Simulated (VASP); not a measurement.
# Al2O3: band structure with BLYP

Crystal: Al2O3.

```
Al O
1.0
     2.39880    1.38495    4.46271
    -2.39880    1.38495    4.46271
     0.00000   -2.76990    4.46271
Al O
4 6
Cartesian
  0.0000 0.0000 9.2806
  0.0000 0.0000 4.1075
  0.0000 0.0000 6.6941
  0.0000 0.0000 0.0000
  -0.6910 -1.2973 5.4640
  -1.4690 -0.0502 7.9241
  0.7780 -1.2471 7.9241
  -0.7780 1.2471 5.4640
  1.4690 0.0502 5.4640
  0.6910 1.2973 7.9241
```

Measurements of this composition are mostly on another form, of space group No. 167.

```
Program                : VASP 6.6.1
Task                   : band structure
Functional             : BLYP
Potentials or basis    : VASP PAW PBE potentials, release 64 (Al, O)
Cutoff                 : 520 eV
k mesh                 : 7 × 7 × 7
Occupations            : fermi-dirac, width 0.05 eV
Spin                   : no spin polarisation
Further INCAR settings : ALGO = Normal; EDIFF = 1e-06
```

- Pressure: 12.2 GPa
- Largest force: 0.236 eV/Å
- Band gap on the k mesh: 6.31 eV, indirect (least direct gap 6.32 eV)
- Band gap along the path: 6.30 eV, indirect (least direct gap 6.32 eV)

Forces on the atoms (eV/Å):
```
Al   0.000  0.000  0.200
Al   0.000  0.000 -0.200
Al   0.000  0.000  0.000
Al   0.000  0.000  0.000
O   -0.019 -0.096  0.215
O   -0.092 -0.032 -0.215
O    0.074 -0.064 -0.215
O   -0.074  0.064  0.215
O    0.092  0.032  0.215
O    0.019  0.096 -0.215
```

Stress tensor (GPa, compression positive):
```
12.63  0.00  0.00
 0.00 12.63  0.00
 0.00  0.00 11.49
```

Levels at the corners of the path, in eV from the valence-band top:
| point | band 20 | band 21 | band 22 | band 23 | band 24 | band 25 | band 26 | band 27 | band 28 | band 29 |
| --- | --- | --- | --- | --- | --- | --- | --- | --- | --- | --- |
| Γ | -0.76 | -0.76 | -0.05 | -0.02 | -0.02 | 6.30 | 9.26 | 10.97 | 11.95 | 11.95 |
| L | -0.98 | -0.98 | -0.87 | -0.22 | -0.22 | 9.33 | 9.47 | 9.67 | 9.86 | 11.82 |
| L | -0.98 | -0.98 | -0.87 | -0.22 | -0.22 | 9.33 | 9.47 | 9.67 | 9.86 | 11.83 |
| B1 | -1.03 | -0.85 | -0.77 | -0.50 | -0.29 | 9.41 | 9.71 | 10.04 | 10.41 | 10.65 |
| B | -1.03 | -0.85 | -0.77 | -0.50 | -0.29 | 9.41 | 9.71 | 10.04 | 10.41 | 10.65 |
| Z | -1.37 | -0.80 | -0.80 | -0.07 | -0.07 | 8.46 | 8.62 | 10.65 | 11.75 | 12.46 |
| Z | -1.37 | -0.80 | -0.80 | -0.07 | -0.07 | 8.46 | 8.62 | 10.65 | 11.75 | 12.45 |
| Γ | -0.76 | -0.76 | -0.05 | -0.02 | -0.02 | 6.30 | 9.26 | 10.97 | 11.95 | 11.95 |
| Γ | -0.76 | -0.76 | -0.05 | -0.02 | -0.02 | 6.30 | 9.26 | 10.97 | 11.95 | 11.95 |
| X | -0.99 | -0.85 | -0.71 | -0.43 | -0.31 | 9.18 | 9.69 | 9.92 | 10.45 | 10.59 |
| Q | -0.99 | -0.85 | -0.71 | -0.43 | -0.31 | 9.18 | 9.69 | 9.92 | 10.45 | 10.59 |
| F | -1.14 | -0.87 | -0.74 | -0.44 | -0.39 | 9.54 | 9.57 | 10.17 | 10.63 | 10.87 |
| F | -1.14 | -0.87 | -0.74 | -0.44 | -0.39 | 9.54 | 9.57 | 10.17 | 10.63 | 10.87 |
| P1 | -1.25 | -0.90 | -0.73 | -0.59 | -0.32 | 9.69 | 9.73 | 10.09 | 10.45 | 10.58 |
| P1 | -1.25 | -0.90 | -0.73 | -0.59 | -0.32 | 9.69 | 9.73 | 10.09 | 10.45 | 10.58 |
| Z | -1.37 | -0.80 | -0.80 | -0.07 | -0.07 | 8.46 | 8.62 | 10.65 | 11.75 | 12.46 |
| L | -0.98 | -0.98 | -0.87 | -0.22 | -0.22 | 9.33 | 9.47 | 9.67 | 9.86 | 11.81 |
| P | -1.25 | -0.90 | -0.73 | -0.59 | -0.32 | 9.69 | 9.73 | 10.09 | 10.45 | 10.58 |

Run time: 12 min on 1 thread of Intel(R) Xeon(R) Platinum 8175M CPU @ 2.50GHz (Skylake/Cascade Lake), with other jobs on the host, peak memory 0.35 GiB.

Caveat: the PAW data sets were made with another functional, which shifts forces and pressure a little. As with any semilocal functional, this BLYP gap is likely too small.
